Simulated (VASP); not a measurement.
ZrTiN2, 4 atoms in the cell. The structure is tetragonal, space group P4/mmm (No. 123). Conventional cell: a = 3.159 Å, b = 3.159 Å, c = 4.460 Å, α = 90.00°, β = 90.00°, γ = 90.00°. Around Zr (site symmetry 4/mmm) lie 6 N at 2.23 Å. Ti (site symmetry 4/mmm) has 6 N at 2.23 Å as nearest neighbours. Around N (site symmetry 4/mmm) lie 2 Ti at 2.23 Å and 4 Zr at 2.23 Å. N (site symmetry 4/mmm) is surrounded by 2 Zr at 2.23 Å and 4 Ti at 2.23 Å. The cell comes from a database or a generator and needn't be the stable form of this composition.

* Program: VASP 6.6.1
* Task: single point
* Functional: HSE(alpha, omega)
* Potentials or basis: VASP PAW PBE potentials, release 64 (Zr_sv, Ti_sv, N)
* Cutoff: 520 eV
* k mesh: 4 × 4 × 3
* Occupations: fermi-dirac, width 0.05 eV
* Spin: no spin polarisation
* Screening parameter: 0.3
* Grid for exact exchange (PRECFOCK): Fast
* Further INCAR settings: ALGO = Normal; EDIFF = 1e-06; NBANDS = 25

Potentials or basis: VASP PAW PBE potentials, release 64 (Zr_sv, Ti_sv, N).

Command:

```bash
$ cat potpaw_PBE.64/Zr_sv/POTCAR potpaw_PBE.64/Ti_sv/POTCAR potpaw_PBE.64/N/POTCAR > POTCAR
$ cp INCAR.step1 INCAR
$ mpirun -np 1 vasp_std > vasp.out
$ cp INCAR.step2 INCAR
$ mpirun -np 1 vasp_std > vasp.out
```

Hardware: 1 thread of AMD EPYC 7R13 Processor (Zen 3), with other jobs on the host.

Task: Estimate the wall time of this run.

Result: Wall time 11 min on 1 thread of AMD EPYC 7R13 Processor (Zen 3) (shared host), peak memory 0.24 GiB. Counts: scf iterations 12, k points 12.
